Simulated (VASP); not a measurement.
## YBRh3 under changes of volume

One of the cells (14.730 Å³/atom); the others are scaled copies at fixed shape and fractional positions:

```
Rh Y B
1.0
     4.19168    0.00000    0.00000
     0.00000    4.19168    0.00000
     0.00000    0.00000    4.19168
Rh Y B
3 1 1
Direct
  0.50000 0.50000 0.00000
  0.50000 0.00000 0.50000
  0.00000 0.50000 0.50000
  0.00000 0.00000 0.00000
  0.50000 0.50000 0.50000
```

| Item | Value |
| --- | --- |
| Program | VASP 6.6.1 |
| Functional | PBE |
| Potentials or basis | VASP PAW PBE potentials, release 64 (Rh_pv, Y_sv, B) |
| Cutoff | 520 eV |
| k mesh | 7 × 7 × 7 |
| Occupations | fermi-dirac, width 0.05 eV |
| Spin | no spin polarisation |

```csv
volume (Å³/atom),energy over the lowest point (meV/atom),pressure (GPa)
13.574,70.20,19.6
13.863,39.78,14.2
14.152,18.55,9.4
14.730,0.00,1.2
15.019,1.04,-2.3
15.307,?,?
```

Question: What does the run at 15.307 Å³/atom give?

Answer: Energy over the lowest point 8.03 meV/atom; pressure -5.4 GPa.

Worked out: A Birch-Murnaghan fit of order 3 (a polynomial in V^(-2/3)) to the other rows has its minimum at 14.83 Å³/atom with B0 = V·E''(V) = 182 GPa and B' = 4.6. It gives 8.00 meV/atom at 15.307 Å³/atom, against the run's 8.03, and -dE/dV = -5.4 GPa, against -5.4.

Energies are extrapolated to zero smearing.

Cost: 6 timed runs behind this (PBE equation of state; inputs of 5 atoms) took 36 to 55 s of wall time each (median 50 s), on one MPI rank of Intel Xeon Platinum 8559C (Emerald Rapids). Launch command: `mpirun -np 1 vasp_std > vasp.out`. The hosts were shared with other jobs, which can slow a run.
